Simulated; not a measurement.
Crystal: CuO.

```
Cu O
1.0
     0.00000    2.11656    2.11656
     2.11656    0.00000    2.11656
     2.11656    2.11656    0.00000
Cu O
1 1
Direct
  0.02950 0.02810 0.90803
  0.47050 0.47190 0.59197
```

The cell comes from a database or a generator and needn't be the stable form of this composition.

Program: an electronic-structure code. Alike in all runs: task band structure; no spin polarisation; cell as given; k mesh 11 × 11 × 11; smearing fermi-dirac 0.05 eV.

Question: Order these runs on this cell by their pressure, lowest first.
A. level BLYP; potentials or basis built-in PAW; cutoff (eV) 420
B. level PBEsol; potentials or basis built-in PAW; cutoff (eV) 420
C. level LDA+U; potentials or basis built-in PAW; U Cu d U = 4.5 eV; cutoff (eV) 420; hubbard projectors ortho-atomic (the default); double counting fll (the default)
D. level PBE; potentials or basis PseudoDojo standard (PBE files); cutoff (eV) 1252

Answer: C (3.8 GPa), B (9.1 GPa), D (18.3 GPa), A (26.0 GPa).

Caveats: an odd number of electrons without spin polarisation forces a metal; a magnetic or distorted state may lie lower; the run has no spin polarisation; the PAW data sets come from PBE, with cores solved anew for the run's functional, which leaves a small shift of forces and pressure (some runs); so large a pressure means that the cell lies far from this level's equilibrium, or that cutoff or potentials fall short (some runs); U without spin polarisation on a metal has little footing (some runs).

Wall-clock times with 2 atoms in the input: BLYP band structure, 19 s; PBEsol band structure, 19 s; LDA+U band structure, 23 s; PBE band structure, 74 s. They ran on 2 threads of Arm Neoverse V1. Launch command: `dft run input.yaml --threads 2 --pin off --max-ram 5632MiB --backend cpu --events-out ev --progress --plain --runs-dir out`. This isn't a like-for-like benchmark. The hosts were shared, so the times are rough. The program was a development build.
